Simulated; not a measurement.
## Calculated ¹⁷O NMR of the central transition for BiIO4

Cell: a Materials Project structure (computed, not necessarily an observed phase) whose atoms were relaxed with PBE, the cell held.

Space group Pca2_1 (No. 29); a = 5.6411, b = 11.0681, c = 5.7123 Å.

| site | Wyckoff | site symmetry | x | y | z |
| --- | --- | --- | --- | --- | --- |
| Bi | 4a | 1 | 0.4858 | 0.1107 | 0.3102 |
| I | 4a | 1 | 0.0006 | 0.3693 | 0.3319 |
| O9 | 4a | 1 | 0.2423 | 0.9992 | 0.0713 |
| O13 | 4a | 1 | 0.1184 | 0.2195 | 0.4232 |
| O17 | 4a | 1 | 0.8440 | 0.2986 | 0.0794 |
| O21 | 4a | 1 | 0.2576 | 0.4352 | 0.1724 |

One atom of each set is listed.

All values are calculated (DFT, PBE, plane waves and PAW, scalar-relativistic, 420 eV cutoff, Γ-centred 4×2×4 k-points, Fermi–Dirac smearing 0.02 eV), not measured.

¹⁷O has I = 5/2 and Q = -25.58 mb (Pyykkö 2018); at 18.8 T its Larmor frequency is ν₀ = 108.6 MHz. Only the quadrupole interaction is simulated: positions count from each site's isotropic chemical shift, and J coupling is left out, as are shift anisotropy and dipolar coupling, which fast spinning averages.

(1) Give C_Q, η, the quadrupolar product P_Q = |C_Q|(1 + η²/3)^½, the second-order isotropic shift and the breadth of the pattern (fast magic-angle spinning) for each O site.

Results:

(1) 

| site | first shell | C_Q (MHz) | η | P_Q (MHz) | δ_QIS (ppm) | breadth (kHz) |
| --- | --- | --- | --- | --- | --- | --- |
| O9 | 4 Bi at 2.30–2.46 Å | -1.27 | 0.36 | 1.30 | -0.861 | 0.216 |
| O13 | 1 I at 1.86 Å; also 2 Bi at 2.48–2.59 Å | -8.76 | 0.40 | 8.98 | -41.1 | 10.3 |
| O17 | 1 I at 1.86 Å; also 1 I at 2.53 Å, 2 Bi at 2.76–3.19 Å | -8.51 | 0.10 | 8.53 | -37.0 | 8.88 |
| O21 | 1 I at 1.86 Å | -8.48 | 0.20 | 8.53 | -37.1 | 9.08 |

δ_QIS = −(ν_Q²/30ν₀²)[I(I+1) − 3/4](1 + η²/3) × 10⁶ ppm with ν_Q = 3|C_Q|/[2I(2I−1)]; it falls as 1/B₀² in ppm, and the breadth as 1/B₀ in kHz.

At O13, O17 and O21 V_zz points along its bond to I (within 2°) in each case.

Without spin–orbit coupling the gradients at and beside Bi and I can be off by some per cent, at some sites by more.

The relaxation (7 steps) took 7.2 min of wall time (7.2 min of CPU time) and 1.1 GiB at its peak, on 1 thread of Arm Neoverse V2 (aarch64; 8 cores open to the job, memory cap 3.0 GiB, no GPU), a shared host with a load of 0.2 a core.
